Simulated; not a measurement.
# GaN (F-43m): a series of runs

Aim: see how the results for GaN move with the level of theory and the settings. Levels: LDA, PBE, PBEsol+D3(BJ). Tasks: elastic constants, band structure, single point, equation of state.

Program: an electronic-structure code. These are calculated values, not measurements. Logs are shortened: lines on timing, memory, paths and dates and some standing lists are left out, and cuts for length are marked.

**The experiment to reproduce.**

From a printed reference work, textbook, for a bulk crystal of GaN at 0 K: band gap 3.299 eV (direct).

The runs below are set against these values where they give the same quantity.

### Step 1. The crystal as given

It takes space group F-43m (No. 216, cubic). The conventional cell has a = 4.507 Å, b = 4.507 Å, c = 4.507 Å, α = 90.00°, β = 90.00°, γ = 90.00°. Ga (site symmetry -43m) is surrounded by 4 N at 1.95 Å. N (site symmetry -43m) is surrounded by 4 Ga at 1.95 Å.

The cell is a database's computed one.

### Step 2. Elastic constants, LDA

Input file input.yaml:

```yaml
crystal:
  lattice:
    - [0.0, 2.2535006075, 2.2535006075]
    - [2.2535006075, 0.0, 2.2535006075]
    - [2.2535006075, 2.2535006075, 0.0]
  atoms:
    - { symbol: Ga, position: [0.0, 0.0, 0.0] }
    - { symbol: "N", position: [0.25, 0.25, 0.25] }
hamiltonian:
  xc: lda
  pseudopotentials: { kind: paw }
kpoints:
  mp_grid: { grid: [9, 9, 9] }
scf:
  occupations: { method: fixed }
output:
  forces: true
  stress: true
elastic:
  mode: relaxed_ion
  stencil: two_point
```

Potentials or basis: built-in PAW.

Command:

```
dft run input.yaml --threads 2 --pin off --max-ram 5120MiB --backend cpu --events-out ev --progress --plain --runs-dir out
```

What it wrote:

```text
Warning: RAYON_NUM_THREADS=2 ignored (pool sized by the plan → 2); use --threads N
Engine: dft, x86_64-unknown-linux-gnu
Pseudopotentials: kind: paw
Pseudopotential: Ga, paw, valence charge 13, recommended cutoff 420 eV (normal), Ga.paw
Pseudopotential: N, paw, valence charge 5, recommended cutoff 420 eV (normal), N.paw
Functional definition: SPW92
  exchange = slater_x
  correlation = pw_c
Crystal: 2 atoms, lattice volume = 22.888 Å³
Basis set: ecut = 420 eV, 459 PW (Γ)
Bands: 13, of which v1, the nominal top of the filled ones, is band 9 counted from 1 (8 counted from 0)
Symmetry: 24 space group operations
Space group: F-43m (ITA 216), of the structure as read, at distance tolerance 2.8e-5 Å
k-points: 35 of 729 (time reversal used)
Non-local potential: Ga, projectors of the file, l = 0: 2, l = 1: 2, l = 2: 3, l = 3: 1
Non-local potential: N, projectors of the file, l = 0: 2, l = 1: 2, l = 2: 1
PAW form: soft (Blöchl's): semilocal exchange-correlation on the pseudo side does not see the compensation charge
PAW frozen core: Ga, regenerated for the run's functional, and the local potential with it (the file was generated under x = pbe(κ = 0.804, μ = 0.2195149727645171), c = pbe(β = 0.06672455060314922))
PAW frozen core: N, regenerated for the run's functional, and the local potential with it (the file was generated under x = pbe(κ = 0.804, μ = 0.2195149727645171), c = pbe(β = 0.06672455060314922))
PAW one-centre angular grid: Ga, 590 points (default); XC on 64 Gauss nodes
PAW one-centre angular grid: N, 110 points (default); XC on 64 Gauss nodes
Initial density: superposition of atomic densities (neutral atoms: chi_scale 0, normalization atom), corrected by the library's trained network
Initial wavefunctions: pseudopotential atomic-orbital guess
Functional: x = slater, c = lda
SCF iter   1: F=—  HF=-4082.078389 eV  |F-HF|=—  |Δ(HF+E_count)|=         —  Δρ=1.32e-2  dr2=3.87e-2  ethr=1.77e-3  ⟨swp⟩=4.2  Hψ=2074  notcnv=0  defer=55
preconditioner: auto → none  [insulator: Δε(μ)=1.625 eV  Ē_g=18.627 eV  n_scr=8 (ndim 8)  ℏωp=32.9 eV  f_vac=0.001  ε∞_Penn≈4.1]
SCF iter   2: F=—  HF=-4082.069304 eV  |F-HF|=—  |Δ(HF+E_count)|=   9.08e-3  Δρ=6.74e-3  dr2=7.44e-3  ethr=2.15e-4  ⟨swp⟩=2.3  Hψ=929  notcnv=0  defer=68
SCF iter   3: F=—  HF=-4082.067066 eV  |F-HF|=—  |Δ(HF+E_count)|=   2.24e-3  Δρ=1.71e-3  dr2=2.71e-4  ethr=4.14e-5  ⟨swp⟩=2.1  Hψ=631  notcnv=0  defer=68
SCF iter   4: F=—  HF=-4082.066960 eV  |F-HF|=—  |Δ(HF+E_count)|=   1.06e-4  Δρ=5.93e-4  dr2=2.56e-5  ethr=1.51e-6  ⟨swp⟩=2.9  Hψ=811  notcnv=0  defer=68
SCF iter   5: F=—  HF=-4082.066945 eV  |F-HF|=—  |Δ(HF+E_count)|=   1.58e-5  Δρ=3.48e-5  dr2=1.43e-7  ethr=1.42e-7  ⟨swp⟩=2.1  Hψ=750  notcnv=0
SCF iter   6: F=—  HF=-4082.066941 eV  |F-HF|=—  |Δ(HF+E_count)|=   3.18e-6  Δρ=8.06e-6  dr2=7.49e-9  ethr=7.94e-10  ⟨swp⟩=2.4  Hψ=733  notcnv=0
SCF iter   7: F=—  HF=-4082.066941 eV  |F-HF|=—  |Δ(HF+E_count)|=   1.32e-9  Δρ=1.66e-6  dr2=3.00e-10  ethr=4.16e-11  ⟨swp⟩=2.4  Hψ=642  notcnv=0
SCF iter   8: F=—  HF=-4082.066941 eV  |F-HF|=—  |Δ(HF+E_count)|=  5.00e-12  Δρ=3.85e-8  dr2=1.12e-13  ethr=1.67e-12  ⟨swp⟩=2.0  Hψ=762  notcnv=0
SCF iter   9: F=-4082.066941 eV  HF=-4082.066941 eV  |F-HF|=9.09e-13  |Δ(HF+E_count)|=  9.09e-13  Δρ=3.33e-9  dr2=1.15e-15  ethr=1.00e-12  ⟨swp⟩=4.3  Hψ=1700  notcnv=0
SCF 1 converged in 9 iterations: F = -4082.066941 eV  dr2 = 1.15e-15
Crystal: 2 atoms, lattice volume = 22.842 Å³
Symmetry: 8 space group operations
k-points: 75 of 729 (time reversal used)
[... 95 lines left out ...]
E sigma→0 (E₀):  -4082.066941 eV
Fermi energy:    9.279936 eV
--- Per-component energies (eV) ---
  E_band       = -13.124207
  E_kinetic    = 246.493624
  E_local      = -1953.274399  (includes V_loc(G=0)·N_el)
  E_nonlocal   = 477.478419
  E_hartree    = 895.544442
  E_xc         = -127.673238
  E_vxc        = -133.992688  (∫ρ·V_xc dr)
  E_paw        = -2035.009479  (= ΣΔE_a)
  E_vpaw       = -440.918166  (= ΣTr[D̂ρ^β])
  E_aug_tail   = 0.000119  (compensation charges beyond the density's cutoff)
  E_ewald      = -1587.434954
  E_core_change = 1.808524  (= ΣΔE_core)
  E_smearing   = -0.000000  (= −TS)
  E_closure    = -0.000000  (closes the sum)
  Σ components = -4082.066941   (vs F -4082.066941, Δ=0.00e0)
--- Forces (eV/Å), atoms counted from 1 ---
  atom   1  Ga     0.00000000    -0.00000000     0.00000000
  atom   2  N     -0.00000000     0.00000000    -0.00000000
  max |Σ_I F_I| component: 2.78e-17 eV/Å
--- Stress (GPa, compression-positive) ---
       -6.483256      -0.000000      -0.000000
       -0.000000      -6.483256       0.000000
       -0.000000       0.000000      -6.483256
  P = ⅓ Tr σ = -6.4833 GPa (-64.833 kbar)
--- Band table (eV; the first three rows and the last of 35) ---
  k-point 0: bands = ["-6.5261", "-4.3060", "-4.3060", "-4.3060", "-3.9908", "-3.9908", "9.2799", "9.2799", "9.2799", "11.0121", "19.3981", "19.3981", "19.3981"]
  k-point 1: bands = ["-6.3915", "-4.2895", "-4.2895", "-4.2532", "-3.9923", "-3.9923", "7.9986", "9.1486", "9.1486", "11.9802", "18.8063", "19.5942", "19.5942"]
  k-point 2: bands = ["-6.0784", "-4.2540", "-4.2540", "-4.0156", "-3.9892", "-3.9892", "5.9421", "8.8380", "8.8380", "13.0888", "18.0065", "19.8556", "19.8556"]
  k-point 34: bands = ["-5.5486", "-4.1666", "-4.1316", "-3.9940", "-3.9723", "-1.9127", "3.4666", "5.3406", "6.1242", "15.3528", "17.3141", "19.1266", "20.7389"]
--- Elastic constants: 2 strain directions × 2 members + reference (group order 24) ---
  dense FFT box of the reference and of every strained cell: 24×24×24
  strains applied: 11, 23; error gains: componentwise 1.00 (the most a stress slope's error grows in a printed constant), spectral 1.73 (1 for all six strains in a standard setting)
  C = ∂σ_k/∂η_j (tension-positive GPa; Voigt order 11 22 33 23 13 12):
       262.744    129.157    129.157      0.000      0.000     -0.000
       129.157    262.744    129.157      0.000      0.000     -0.000
       129.157    129.157    262.744      0.000      0.000      0.000
        -0.000      0.000      0.000    155.047     -0.000     -0.000
        -0.000     -0.000      0.000      0.000    155.047      0.000
        -0.000      0.000     -0.000      0.000      0.000    155.047
  reference stress σ⁰ (GPa):      6.483      6.483      6.483     -0.000      0.000      0.000
  C* (energy form; C + prestress term) asymmetry max|C*_kj − C*_jk| = 5.684e-14 GPa — a small one proves nothing (zero by symmetry where the batch's group is 432, −43m or m−3m); a large one is finite-difference/SCF noise where every solve meets its electron count
  moduli (Voigt/Reuss/Hill, GPa): K = 173.69/173.69/173.69   G = 119.75/101.44/110.59   E = 273.69   ν = 0.237
  mechanically stable: yes (min eigenvalue of sym C = 133.59 GPa)
  strain η (Voigt 11):  stress-route row diagonal C_11 = 262.74 GPa, energy-path curvature d²(F+E_count+ΔE)/dδ²/Ω₀ = 263.67 GPa
         δ    σ_11 (GPa)             F (eV)   n_scf  n_hpsi   n_pw
    -2.000e-3       5.9578       -4082.0688056       8   18052    459   relax 0 steps, max|allowed force component| 1.94e-16 eV/Å
     2.000e-3       7.0087       -4082.0650210       6   16627    459   relax 0 steps, max|allowed force component| 5.55e-17 eV/Å
  strain η (Voigt 23):  stress-route row diagonal C_44 = 155.05 GPa, energy-path curvature d²(F+E_count+ΔE)/dδ²/Ω₀ = 153.86 GPa
         δ    σ_23 (GPa)             F (eV)   n_scf  n_hpsi   n_pw
    -2.000e-3      -0.3101       -4082.0669762       2   15067    459   relax 3 steps, max|allowed force component| 7.08e-8 eV/Å
     2.000e-3       0.3101       -4082.0669762       2   15027    459   relax 2 steps, max|allowed force component| 3.73e-8 eV/Å
```

elastic_members.tsv:

```text
# convention: tension-positive GPa; Voigt order 11 22 33 23 13 12; engineering shear strains; stresses and constants hold the Pulay correction, whose part of sigma0, of c and of each member's stress the lines and columns named pulay_correction_..._gpa give (of c_energy it is that of c and, on the columns of strains 1 to 3, that of sigma0; of a layer's constants it is that of c in the plane, times a tenth of its plane spacing in ang); where a line pulay_correction_withheld stands none holds it
[... 10 lines left out ...]
3	2.0000000000e-3	6.4833426889e0	6.4835985908e0	6.4835985908e0	3.1009569849e-1	7.3184015051e-16	6.8715547042e-16	-4.0820669762e3	-4.0820669762e3	2	15027	459	2	3.7304991971e-8	0.0000000000e0	-6.4729983335e-1	-6.4514749786e-1	-6.4514749786e-1	-1.0969743425e-3	3.2570313512e-18	-7.2197528284e-17	4.9691873840e-5	0.0000000000e0
```

Run time: 7.7 s. Hardware: 2 threads of INTEL XEON PLATINUM 8581C at 2.30GHz (Emerald Rapids), shared host; peak memory 0.42 GiB.

Results:

| Item | Value |
| --- | --- |
| Free energy | -4082.0669 eV |
| Pressure | -6.5 GPa |
| Band gap on the k mesh | 1.73 eV, direct |
| Elastic constants C11, C12, C44 | 263, 129, 155 GPa |
| Voigt bulk modulus | 174 GPa |

Levels at points of the mesh, in eV from the valence-band top:
| k point | band 7 | band 8 | band 9 | band 10 | band 11 | band 12 |
| --- | --- | --- | --- | --- | --- | --- |
| (0.00, 0.00, 0.00) | 0.00 | 0.00 | 0.00 | 1.73 | 10.12 | 10.12 |

Elastic tensor in Voigt notation (GPa, in the Cartesian axes of the cell as first typed):
```
263 129 129   0   0   0
129 263 129   0   0   0
129 129 263   0   0   0
  0   0   0 155   0   0
  0   0   0   0 155   0
  0   0   0   0   0 155
```

Caveat: the cell is more than 3 GPa from zero pressure, which shifts response properties; odd divisions of the mesh miss points on the zone boundary, where band edges often lie, so the gap on the mesh can be too wide; the pressure holds a Pulay correction of +0.7 GPa for the finite cutoff; the PAW data sets come from PBE, with cores solved anew for the run's functional, which leaves a small shift of forces and pressure.

### Step 3. Band structure, PBE, spin-orbit coupling, no magnetisation

Input file input.yaml:

```yaml
crystal:
  lattice:
    - [0.0, 2.2535006075, 2.2535006075]
    - [2.2535006075, 0.0, 2.2535006075]
    - [2.2535006075, 2.2535006075, 0.0]
  atoms:
    - { symbol: Ga, position: [0.0, 0.0, 0.0] }
    - { symbol: "N", position: [0.25, 0.25, 0.25] }
hamiltonian:
  xc: pbe
  pseudopotentials: { kind: paw_fr }
magnetization:
  noncollinear: true
  spin_orbit: true
kpoints:
  mp_grid: { grid: [10, 10, 10] }
  band_path:
    path:
      - [[0.0, 0.0, 0.0], [0.5, 0.0, 0.5], [0.5, 0.25, 0.75], [0.375, 0.375, 0.75], [0.0, 0.0, 0.0], [0.5, 0.5, 0.5], [0.625, 0.25, 0.625], [0.5, 0.25, 0.75], [0.5, 0.5, 0.5], [0.375, 0.375, 0.75]]
      - [[0.625, 0.25, 0.625], [0.5, 0.0, 0.5]]
    npoints: 14
scf:
  occupations: { method: fermi_dirac, width: 0.05 }
  n_extra_bands: 6
output:
  forces: true
  stress: true
  eigenvalues: true
  fatbands: false
  write_density: true
  write_potential: true
  elf: true
  volumetric_format: npy
```

Potentials or basis: built-in PAW.

Command:

```
dft run input.yaml --threads 2 --pin off --max-ram 5120MiB --backend cpu --events-out ev --progress --plain --runs-dir out
```

What it wrote:

```text
Warning: RAYON_NUM_THREADS=2 ignored (pool sized by the plan → 2); use --threads N
scf.n_extra_bands = 6 over 18 filled bands (N_el = 18.0): the run solves 24 bands
Engine: dft, x86_64-unknown-linux-gnu
Pseudopotentials: kind: paw_fr
Pseudopotential: Ga, paw_fr, valence charge 13, recommended cutoff 420 eV (normal), Ga.paw#standard-fr
Pseudopotential: N, paw_fr, valence charge 5, recommended cutoff 420 eV (normal), N.paw#standard-fr
Functional definition: PBE
  parameter kappa = 0.804
  parameter beta = 0.06672455060314922
  exchange = pbe_x(kappa = kappa, mu = beta*pi^2/3)
  correlation = pbe_c(beta = beta)
non-collinear run that drives no moment, with spin-orbit: no starting moment large enough to seed its density (crystal.atoms[].spin), no starting occupations that ask for one, no magnetisation constraint and no magnetic field, so the semilocal B_xc is pinned to zero
Crystal: 2 atoms, lattice volume = 22.888 Å³
Basis set: ecut = 420 eV, 459 PW (Γ), exchange–correlation on 48×48×48 points (8 copies of the dense FFT grid, shifted against one another)
Bands: 24, of which v1, the nominal top of the filled ones, is band 18 counted from 1 (17 counted from 0)
Symmetry: 24 space group operations + 24 with time reversal
Magnetic group: BNS 216.75 (UNI 1577), of the structure as read, at distance tolerance 2.8e-5 Å
k-points: 47 of 1000 (time reversal used)
Projection manifold: j_resolved (fully-relativistic pseudo-atomic orbitals)
[... 24 lines left out ...]
Free energy (F): -4167.978763 eV
Harris-Foulkes:  -4167.978763 eV  (|F-HF|=9.14e-9)
Internal energy: -4167.978763 eV  (E = F + TS)
E sigma→0 (E₀):  -4167.978763 eV
Fermi energy:    10.552782 eV
--- Per-component energies (eV) ---
  E_band       = -5.643159
  E_kinetic    = 247.146168
  E_local      = -1949.867250  (includes V_loc(G=0)·N_el)
  E_nonlocal   = 474.427318
  E_hartree    = 897.076697
  E_xc         = -128.827117
  E_vxc        = -134.168851  (∫ρ·V_xc dr)
  E_paw        = -2120.499763  (= ΣΔE_a)
  E_vpaw       = -437.334261  (= ΣTr[D̂ρ^β])
  E_aug_tail   = 0.000138  (compensation charges beyond the density's cutoff)
  E_ewald      = -1587.434954
  E_smearing   = -0.000000  (= −TS)
  E_closure    = 0.000000  (closes the sum)
  Σ components = -4167.978763   (vs F -4167.978763, Δ=0.00e0)
--- Forces (eV/Å), atoms counted from 1 ---
  atom   1  Ga     0.00000000    -0.00000000    -0.00000000
  atom   2  N     -0.00000000     0.00000000     0.00000000
  max |Σ_I F_I| component: 3.59e-17 eV/Å
--- Stress (GPa, compression-positive) ---
        5.006328      -0.000000      -0.000000
        0.000000       5.006328       0.000000
       -0.000000       0.000000       5.006328
  P = ⅓ Tr σ = 5.0063 GPa (50.063 kbar)
--- Band table (eV; the first three rows and the last of 47) ---
  k-point 0: bands = ["-6.2815", "-6.2815", "-4.0192", "-4.0192", "-4.0192", "-4.0192", "-3.6628", "-3.6628", "-3.4238", "-3.4238", "-3.4238", "-3.4238", "9.6414", "9.6414", "9.6535", "9.6535", "9.6535", "9.6535", "11.3666", "11.3666", "19.7419", "19.7419", "20.0670", "20.0670"]
  k-point 1: bands = ["-6.1728", "-6.1728", "-4.0221", "-4.0033", "-3.9874", "-3.9874", "-3.6414", "-3.6414", "-3.4283", "-3.4249", "-3.4249", "-3.4071", "8.5496", "8.5496", "9.5385", "9.5385", "9.5454", "9.5521", "12.2256", "12.2256", "19.4307", "19.4307", "20.0447", "20.0447"]
  k-point 2: bands = ["-5.9012", "-5.9012", "-4.0138", "-3.9833", "-3.8773", "-3.8773", "-3.5787", "-3.5787", "-3.4159", "-3.3984", "-3.3984", "-3.3815", "6.7401", "6.7401", "9.2731", "9.2731", "9.2833", "9.2940", "13.3054", "13.3054", "18.6760", "18.6760", "20.2885", "20.2885"]
  k-point 46: bands = ["-5.2773", "-5.2029", "-3.8990", "-3.8545", "-3.8167", "-3.5194", "-3.4922", "-3.4172", "-3.3902", "-3.3367", "-1.6005", "-1.5187", "3.8986", "3.9034", "6.0294", "6.0561", "6.0968", "6.1210", "15.4759", "15.4797", "17.8417", "17.8497", "20.3032", "20.4268"]
```

bands.tsv:

```text
[... 163 lines left out ...]
```

rho_z.tsv:

```text
# z_ang	rho[e/angstrom^3]	m_x[e/angstrom^3]	m_y[e/angstrom^3]	m_z[e/angstrom^3]	m_norm[e/angstrom^3]
# format = dft-planar-average/11
# lattice	0.000000000	2.253500607	2.253500607
# lattice	2.253500607	0.000000000	2.253500607
# lattice	2.253500607	2.253500607	0.000000000
# sites	2
# site	31	0.000000000	0.000000000	0.000000000
# site	7	1.126750304	1.126750304	1.126750304
0.000000	2.179366e0	0.000000e0	0.000000e0	0.000000e0	0.000000e0
0.132789	2.047303e0	0.000000e0	0.000000e0	0.000000e0	0.000000e0
0.265578	1.655835e0	0.000000e0	0.000000e0	0.000000e0	0.000000e0
0.398366	1.262848e0	0.000000e0	0.000000e0	0.000000e0	0.000000e0
0.531155	1.005315e0	0.000000e0	0.000000e0	0.000000e0	0.000000e0
0.663944	8.663721e-1	0.000000e0	0.000000e0	0.000000e0	0.000000e0
[... 16 lines left out ...]
2.921354	1.386684e0	0.000000e0	0.000000e0	0.000000e0	0.000000e0
3.054142	1.912525e0	0.000000e0	0.000000e0	0.000000e0	0.000000e0
```

It took 3.8 s on 2 threads of INTEL XEON PLATINUM 8581C at 2.30GHz (Emerald Rapids), shared host; peak memory 0.46 GiB.

Results:

```yaml
Free_energy: -4167.9788 eV
Pressure: 5.0 GPa
Band_gap_on_the_k_mesh: 1.71 eV, direct
Band_gap_along_the_path: 1.71 eV, direct
```

Levels at the corners of the path, in eV from the valence-band top:
```tsv
point	band 16	band 17	band 18	band 19	band 20	band 21
Γ	0.00	0.00	0.00	1.71	1.71	10.09
X	-2.73	-2.68	-2.68	3.35	3.35	6.66
W	-3.70	-3.65	-3.61	6.21	6.22	8.38
K	-4.23	-2.18	-2.17	4.99	4.99	7.86
Γ	0.00	0.00	0.00	1.71	1.71	10.09
L	-0.98	-0.96	-0.96	4.63	4.63	8.72
U	-4.23	-2.18	-2.17	4.99	4.99	7.86
W	-3.70	-3.65	-3.61	6.21	6.22	8.38
L	-0.98	-0.96	-0.96	4.63	4.63	8.72
K	-4.23	-2.18	-2.17	4.99	4.99	7.86
U	-4.23	-2.18	-2.17	4.99	4.99	7.86
X	-2.73	-2.68	-2.68	3.35	3.35	6.66
```

Caveat: the pressure holds a Pulay correction of +0.5 GPa for the finite cutoff.

(Part 1 of 2 ends here.)
